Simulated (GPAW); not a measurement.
The system is Ge.

```xyz
4
Lattice="4.0504 0.0000 0.0000 -2.0252 3.5078 0.0000 0.0000 0.0000 10.9934" Properties=species:S:1:pos:R:3 pbc="T T T"
Ge    2.0252    1.1693    4.5606
Ge    0.0000    2.3385   10.0573
Ge    0.0000    0.0000    5.2488
Ge    0.0000    0.0000   10.7455
```

This isn't the form of Ge at room conditions, which is diamond.

* Program: GPAW 26.7.0
* Task: relaxation of cell and atoms
* Functional: PBEsol
* Dispersion: D3
* Potentials or basis: PAW data sets generated in the run's folder for this functional
* Cutoff: 600 eV
* Basis: pw
* k mesh: 7 × 7 × 2
* Occupations: fermi-dirac, width 0.05 eV
* Spin: no spin polarisation

At the start: pressure -1.8 GPa; volume 39.05 Å³/atom.

Task: Where does the relaxation end?

Result: Over 32 steps the energy falls by 461.3 meV/atom and the volume is 19.10 Å³/atom (-51.1 %); space group P6_3/mmc (No. 194, to 0.05 Å).

The path:
| step | energy change (eV) | largest force (eV/Å) | pressure (GPa) | volume (Å³) |
| --- | --- | --- | --- | --- |
| 1 | 0.0000 | 0.1235 | -1.76 | 156.19 |
| 2 | -0.0087 | 0.0986 | -1.59 | 155.48 |
| 3 | -0.0398 | 0.0944 | -0.14 | 149.84 |
| 4 | -0.0408 | 0.0794 | -0.23 | 149.98 |
| 5 | -0.0469 | 0.0043 | -0.52 | 149.69 |
| 6 | -0.0571 | 0.1076 | -0.77 | 147.70 |
| 7 | -0.0785 | 0.2952 | -0.98 | 141.71 |
| 8 | -0.1109 | 0.4627 | -1.05 | 133.30 |
| 9 | -0.1624 | 0.4835 | -1.09 | 125.56 |
| 10 | -0.2504 | 0.3986 | -1.09 | 118.48 |
| 11 | -0.3646 | 0.3323 | -1.05 | 112.02 |
| 12 | -0.5013 | 0.2294 | -1.01 | 106.15 |
| 13 | -0.6665 | 0.0672 | -0.94 | 100.83 |
| 14 | -0.8649 | 0.1645 | -0.86 | 96.04 |
| 15 | -1.1206 | 0.3468 | -0.80 | 91.92 |
| 16 | -1.3216 | 0.3910 | -0.75 | 87.97 |
| 17 | -1.4098 | 0.4181 | -0.25 | 83.98 |
| 18 | -1.4148 | 0.4190 | -0.03 | 83.42 |
| 19 | -1.4394 | 0.3960 | 0.81 | 81.51 |
| 20 | -1.4795 | 0.4076 | 1.99 | 79.01 |
| 21 | -1.6632 | 0.5652 | 4.29 | 74.19 |
| 22 | -1.6829 | 0.0013 | 8.48 | 69.87 |
| 23 | -1.7510 | 0.4466 | 4.27 | 73.16 |
| 24 | -1.7762 | 0.3430 | 3.78 | 73.32 |
| 25 | -1.8081 | 0.1038 | 2.49 | 74.12 |
| 26 | -1.8201 | 0.0496 | 1.06 | 75.28 |
| 27 | -1.8241 | 0.0425 | 0.46 | 75.83 |
| 28 | -1.8334 | 0.0304 | -0.42 | 76.71 |
| 29 | -1.8408 | 0.0154 | -0.95 | 77.41 |
| 30 | -1.8429 | 0.0044 | -0.35 | 76.69 |
| 31 | -1.8445 | 0.0009 | -0.19 | 76.55 |
| 32 | -1.8452 | 0.0005 | -0.01 | 76.39 |

Final structure:
```
CELL_PARAMETERS angstrom
3.77129 0.00000 0.00000
-1.88565 3.26604 0.00000
0.00000 0.00000 6.20216
ATOMIC_POSITIONS crystal
Ge 0.66667 0.33333 0.32114
Ge 0.33333 0.66667 0.82114
Ge 0.00000 0.00000 0.57116
Ge 0.00000 0.00000 0.07116
```

Caveat: the real-space grid changes only in steps as the cell moves; the volume moved by over 15 % at a fixed basis, so the end points are rough; pairwise dispersion overbinds metals, which lowers pressure and volume.

The PBEsol+D3 cell relaxation behind this (4 atoms in its input) needed 8.7 min of wall time on one thread of Arm Neoverse V2. The host was shared with other jobs.
